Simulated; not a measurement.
# MgTe (P6_3mc): further runs, part 2 of 2

The steps go on from the part before.

**3. Elastic constants, PBE**

Input file input.yaml:

```yaml
crystal:
  lattice:
    - [4.52, 0.0, 0.0]
    - [-2.26, 3.9144348251, 0.0]
    - [0.0, 0.0, 7.33]
  atoms:
    - { symbol: Te, position: [0.6666666667, 0.3333333333, 0.885] }
    - { symbol: Te, position: [0.3333333333, 0.6666666667, 0.385] }
    - { symbol: Mg, position: [0.6666666667, 0.3333333333, 0.5] }
    - { symbol: Mg, position: [0.3333333333, 0.6666666667, 0.0] }
kpoints:
  mp_grid: { grid: [5, 5, 3] }
scf:
  occupations: { method: fermi_dirac, width: 0.05 }
hamiltonian:
  xc: pbe
  pseudopotentials: { kind: all_electron, lapw: { basis_error: 0.002 } }
output:
  forces: true
  stress: true
elastic:
  mode: relaxed_ion
  stencil: two_point
```

Potentials or basis: all-electron LAPW, scalar-relativistic.

The run is started by

```console
$ dft run input.yaml --threads 2 --pin off --max-ram 6144MiB --backend cpu --events-out ev --progress --plain --runs-dir out
```

Output:

```text
Warning: RAYON_NUM_THREADS=2 ignored (pool sized by the plan → 2); use --threads N
LAPW: plane waves up to 7.399 Å⁻¹, error target 2.0e-3 eV per atom; small_component_spin mean_spin; Mg in spheres of 1.211 Å, 10 of its electrons in bands, Dirac shells []; Te in spheres of 1.449 Å, 24 of its electrons in bands, Dirac shells [] (how accurate: hamiltonian.pseudopotentials.lapw.basis_error, Limitations)
Engine: dft, aarch64-unknown-linux-gnu
Pseudopotentials: kind: all_electron
Pseudopotential: Te, LAPW, valence charge 24, lapw/all_electron/scalar/gaussian/Te, Koelling and Harmon's equation, gaussian nucleus
Pseudopotential: Mg, LAPW, valence charge 10, lapw/all_electron/scalar/gaussian/Mg, Koelling and Harmon's equation, gaussian nucleus
Functional definition: PBE
  parameter kappa = 0.804
  parameter beta = 0.06672455060314922
  exchange = pbe_x(kappa = kappa, mu = beta*pi^2/3)
  correlation = pbe_c(beta = beta)
Crystal: 4 atoms, lattice volume = 129.691 Å³
Basis set: ecut = 208.602728830725 eV, 881 PW (Γ), exchange–correlation at level 2
Bands: 41, of which v1, the nominal top of the filled ones, is band 34 counted from 1 (33 counted from 0)
Symmetry: 12 space group operations
Space group: P63mc (ITA 186), of the structure as read, at distance tolerance 5.1e-5 Å
k-points: 10 of 75 (time reversal used)
Non-local potential: Te, projectors of the file, none
Non-local potential: Mg, projectors of the file, none
Initial density: superposition of atomic densities (chi_scale 0.1, normalization cell, long waves kept (reshape's long-wave potential 0.00 eV rms))
Initial wavefunctions: plane waves of lowest kinetic energy (no species holds an atomic orbital)
Functional: x = pbe(κ = 0.804, μ = 0.2195149727645171), c = pbe(β = 0.06672455060314922)
iter 1 solved again at ethr=2.03e-3 eV; its pass at ethr=1.00e-1 eV (dr2=1.38e0 eV) is discarded
SCF iter   1: F=—  HF=-380675.297600 eV  |F-HF|=—  |Δ(HF+E_count)|=         —  Δρ=2.25e-2  dr2=1.38e0  ethr=2.03e-3  ⟨swp⟩=2.0  Hψ=2692  notcnv=0
preconditioner: auto → Resta (q_TF=auto, 2.450 Å⁻¹)  ε∞=3.0  [insulator: Δε(μ)=2.820 eV  Ē_g=9.301 eV  σ=0.050 eV  W_gap=1.00  n_scr=34 (ndim 8)  ℏωp=13.0 eV  f_vac=0.094  D(μ)=0.00/eV (n_scr^D=0)  ε∞_Penn≈3.0]
SCF iter   2: F=—  HF=-380674.994890 eV  |F-HF|=—  |Δ(HF+E_count)|=   3.03e-1  Δρ=1.25e-2  dr2=4.10e-1  ethr=2.03e-3  ⟨swp⟩=2.1  Hψ=1251  notcnv=0
iter 3 solved again at ethr=4.32e-5 eV; its pass at ethr=6.03e-4 eV (dr2=2.94e-2 eV) is discarded
SCF iter   3: F=—  HF=-380674.943653 eV  |F-HF|=—  |Δ(HF+E_count)|=   5.12e-2  Δρ=3.34e-3  dr2=2.95e-2  ethr=4.32e-5  ⟨swp⟩=2.0  Hψ=2090  notcnv=0
SCF iter   4: F=—  HF=-380674.952394 eV  |F-HF|=—  |Δ(HF+E_count)|=         —  Δρ=6.92e-4  dr2=7.57e-4  ethr=4.32e-5  ⟨swp⟩=2.0  Hψ=1236  notcnv=0
the basis was enlarged: its passes take 83.8 KiB over the memory plan, 2 of 2 planned eigensolver slots
SCF iter   5: F=—  HF=-380674.951106 eV  |F-HF|=—  |Δ(HF+E_count)|=   1.29e-3  Δρ=2.68e-4  dr2=1.81e-4  ethr=1.11e-6  ⟨swp⟩=3.0  Hψ=1243  notcnv=0
SCF iter   6: F=—  HF=-380674.951488 eV  |F-HF|=—  |Δ(HF+E_count)|=   3.82e-4  Δρ=9.35e-5  dr2=2.39e-5  ethr=2.66e-7  ⟨swp⟩=3.0  Hψ=1254  notcnv=0
SCF iter   7: F=—  HF=-380674.951552 eV  |F-HF|=—  |Δ(HF+E_count)|=   6.34e-5  Δρ=2.69e-5  dr2=1.77e-6  ethr=3.52e-8  ⟨swp⟩=3.0  Hψ=1260  notcnv=0
[... 351 lines left out ...]
--- Forces (eV/Å), atoms counted from 1 ---
  atom   1  Te    -0.00000000    -0.00000000    -0.00002752
  atom   2  Te     0.00000000     0.00000000    -0.00002752
  atom   3  Mg     0.00000000     0.00000000     0.00002752
  atom   4  Mg     0.00000000    -0.00000000     0.00002752
  max |Σ_I F_I| component: 2.37e-9 eV/Å
--- Stress (GPa, compression-positive) ---
        2.382796       0.000000       0.000000
        0.000000       2.382796       0.000000
        0.000000       0.000000       2.436821
  P = ⅓ Tr σ = 2.4008 GPa (24.008 kbar)
--- Band table (eV; the first three rows and the last of 10) ---
  k-point 0: bands = ["-152.0420", "-152.0420", "-102.0816", "-102.0816", "-102.0814", "-102.0814", "-102.0814", "-102.0814", "-69.3587", "-69.3587", "-36.1163", "-36.1161", "-36.1149", "-36.1149", "-36.1149", "-36.1149", "-29.4289", "-29.4286", "-29.4284", "-29.4284", "-29.4284", "-29.4284", "-29.4195", "-29.4195", "-29.4190", "-29.4190", "-4.6747", "-4.0104", "2.3097", "5.1580", "5.1580", "5.6681", "5.6681", "5.7001", "8.3351", "8.7301", "11.0072", "11.0072", "11.4324", "12.0110", "12.0110"]
  k-point 1: bands = ["-152.0420", "-152.0420", "-102.0816", "-102.0816", "-102.0814", "-102.0814", "-102.0814", "-102.0814", "-69.3587", "-69.3587", "-36.1163", "-36.1162", "-36.1149", "-36.1149", "-36.1149", "-36.1149", "-29.4289", "-29.4287", "-29.4284", "-29.4284", "-29.4284", "-29.4284", "-29.4194", "-29.4194", "-29.4191", "-29.4191", "-4.5301", "-4.2015", "2.9326", "4.4558", "5.2752", "5.2752", "5.5294", "5.5294", "9.0089", "9.2584", "11.0802", "11.0802", "11.2280", "11.5445", "11.5445"]
  k-point 2: bands = ["-152.0420", "-152.0420", "-102.0816", "-102.0816", "-102.0814", "-102.0814", "-102.0814", "-102.0814", "-69.3587", "-69.3587", "-36.1163", "-36.1161", "-36.1150", "-36.1150", "-36.1149", "-36.1149", "-29.4290", "-29.4286", "-29.4285", "-29.4283", "-29.4283", "-29.4283", "-29.4195", "-29.4194", "-29.4191", "-29.4189", "-4.4984", "-3.9178", "2.5607", "4.0171", "4.4489", "4.8357", "5.4942", "5.5196", "9.4537", "9.4733", "10.8796", "11.1744", "11.4584", "11.8381", "12.2749"]
  k-point 9: bands = ["-152.0420", "-152.0420", "-102.0816", "-102.0816", "-102.0814", "-102.0814", "-102.0814", "-102.0814", "-69.3587", "-69.3587", "-36.1162", "-36.1162", "-36.1150", "-36.1150", "-36.1150", "-36.1150", "-29.4290", "-29.4289", "-29.4283", "-29.4282", "-29.4281", "-29.4280", "-29.4193", "-29.4192", "-29.4192", "-29.4189", "-3.9210", "-3.8461", "2.5262", "2.6863", "3.7431", "4.2170", "4.6423", "5.0013", "9.4002", "10.1376", "10.5583", "10.5737", "11.4908", "12.6243", "13.6042"]
--- Elastic constants: 3 strain directions × 2 members + reference (group order 12) ---
  dense FFT box of the reference and of every strained cell: 24×24×36
  strains applied: 11, 33, 23; error gains: componentwise 1.00 (the most a stress slope's error grows in a printed constant), spectral 1.41 (1 for all six strains in a standard setting)
  reference relaxed by the batch: 4 steps; max|allowed force component| 2.34e-1 eV/Å at the deck's positions, 2.75e-5 at the last accepted step, 2.75e-5 by the solve of record
  largest displacement 2.9e-2 Å; the constants are those of the deck's cell at these positions:
  atoms:
    - { symbol: Te, position: [0.6666666666666665, 0.33333333333333326, 0.8811057365392233] }
    - { symbol: Te, position: [0.33333333333333326, 0.6666666666666665, 0.3811057365392232] }
    - { symbol: Mg, position: [0.6666666666666665, 0.33333333333333326, 0.5038942634607768] }
    - { symbol: Mg, position: [0.33333333333333326, 0.6666666666666665, 0.00389426346077674] }
  C = ∂σ_k/∂η_j (tension-positive GPa; Voigt order 11 22 33 23 13 12):
        59.211     38.659     33.164     -0.000      0.000      0.000
        38.659     59.211     33.164     -0.000      0.000     -0.000
        33.218     33.218     63.123     -0.000      0.000      0.000
         0.000     -0.000      0.000      9.495      0.000     -0.000
        -0.000      0.000      0.000     -0.000      9.495      0.000
        -0.000      0.000      0.000     -0.000      0.000     10.276
  reference stress σ⁰ (GPa):     -2.383     -2.383     -2.437     -0.000     -0.000     -0.000
  no Pulay correction (none for the plane-wave cutoff is built on LAPW): the batch's stresses and constants are at fixed plane waves
  C* (energy form; C + prestress term) asymmetry max|C*_kj − C*_jk| = 1.393e-4 GPa — a small one proves nothing (zero by symmetry where the batch's group is 432, −43m or m−3m); a large one is finite-difference/SCF noise where every solve meets its electron count
  moduli (Voigt/Reuss/Hill, GPa): K = 43.51/43.51/43.51   G = 10.95/10.62/10.78   E = 29.89   ν = 0.386
  mechanically stable: yes (min eigenvalue of sym C = 9.49 GPa)
  where every solve meets its electron count the energy-path curvature estimates C_jj along a normal strain and C_jj − ¼(σ⁰_aa + σ⁰_bb) along a shear (ab), closely only under elastic.basis: deformed
  strain η (Voigt 11):  stress-route row diagonal C_11 = 59.21 GPa, energy-path curvature d²(F+E_count)/dδ²/Ω₀ = 59.21 GPa
         δ    σ_11 (GPa)             F (eV)   n_scf  n_hpsi   n_pw
    -2.000e-3      -2.5015     -380674.9614347       2    5979    905   relax 4 steps, max|allowed force component| 9.34e-6 eV/Å
     2.000e-3      -2.2647     -380674.9691501       2    6001    905   relax 3 steps, max|allowed force component| 1.24e-6 eV/Å
  strain η (Voigt 33):  stress-route row diagonal C_33 = 63.12 GPa, energy-path curvature d²(F+E_count)/dδ²/Ω₀ = 63.12 GPa
         δ    σ_33 (GPa)             F (eV)   n_scf  n_hpsi   n_pw
    -2.000e-3      -2.5632     -380674.9613408       2    3320    905   relax 3 steps, max|allowed force component| 5.87e-7 eV/Å
     2.000e-3      -2.3107     -380674.9692313       2    3316    905   relax 3 steps, max|allowed force component| 1.25e-6 eV/Å
  strain η (Voigt 23):  stress-route row diagonal C_44 = 9.49 GPa, energy-path curvature d²(F+E_count)/dδ²/Ω₀ = 10.70 GPa
         δ    σ_23 (GPa)             F (eV)   n_scf  n_hpsi   n_pw
    -2.000e-3      -0.0190     -380674.9653709       2    7897    905   relax 3 steps, max|allowed force component| 2.06e-6 eV/Å
     2.000e-3       0.0190     -380674.9653709       2    7874    905   relax 3 steps, max|allowed force component| 1.74e-5 eV/Å
```

elastic.tsv:

```text
# convention: tension-positive GPa; Voigt order 11 22 33 23 13 12; engineering shear strains; stresses and constants hold the Pulay correction, whose part of sigma0, of c and of each member's stress the lines and columns named pulay_correction_..._gpa give (of c_energy it is that of c and, on the columns of strains 1 to 3, that of sigma0; of a layer's constants it is that of c in the plane, times a tenth of its plane spacing in ang); where a line pulay_correction_withheld stands none holds it
[... 16 lines left out ...]
6	-7.8121581909e-49	2.3436474573e-48	1.2621774484e-29	-4.2219399261e-32	1.0371692130e-61	1.0275733788e1	-4.6322223661e-17	-4.6322223661e-17	-4.6322223661e-17	-4.2219399261e-32	1.0371692130e-61	1.0275733788e1	nan	nan	nan	nan	nan	nan
```

elastic_members.tsv:

```text
# convention: tension-positive GPa; Voigt order 11 22 33 23 13 12; engineering shear strains; stresses and constants hold the Pulay correction, whose part of sigma0, of c and of each member's stress the lines and columns named pulay_correction_..._gpa give (of c_energy it is that of c and, on the columns of strains 1 to 3, that of sigma0; of a layer's constants it is that of c in the plane, times a tenth of its plane spacing in ang); where a line pulay_correction_withheld stands none holds it
[... 14 lines left out ...]
3	2.0000000000e-3	-2.3827523756e0	-2.3826247979e0	-2.4369591868e0	1.8989510739e-2	4.3783889836e-38	9.2871185481e-39	-3.8067496537e5	-3.8067496537e5	2	7874	905	3	1.7436916295e-5	0.0000000000e0	nan	nan	nan	nan	nan	nan	nan	0.0000000000e0
```

It took 4.3 min on 2 threads of Arm Neoverse V1, shared host; peak memory 0.4 GiB.

Results:

| Quantity | Value |
| --- | --- |
| Free energy | -380674.9654 eV |
| Pressure | 2.4 GPa |
| Band gap on the k mesh | 2.63 eV, direct |
| Elastic constants C11, C12, C44 | 59, 39, 9 GPa |
| Voigt bulk modulus | 44 GPa |

Elastic tensor in Voigt notation (GPa, in the Cartesian axes of the cell as first typed):
```
59 39 33  0  0  0
39 59 33  0  0  0
33 33 63  0  0  0
 0  0  0  9  0  0
 0  0  0  0  9  0
 0  0  0  0  0 10
```

Caveat: spin-orbit coupling is left out, which moves the levels of the heavy elements.
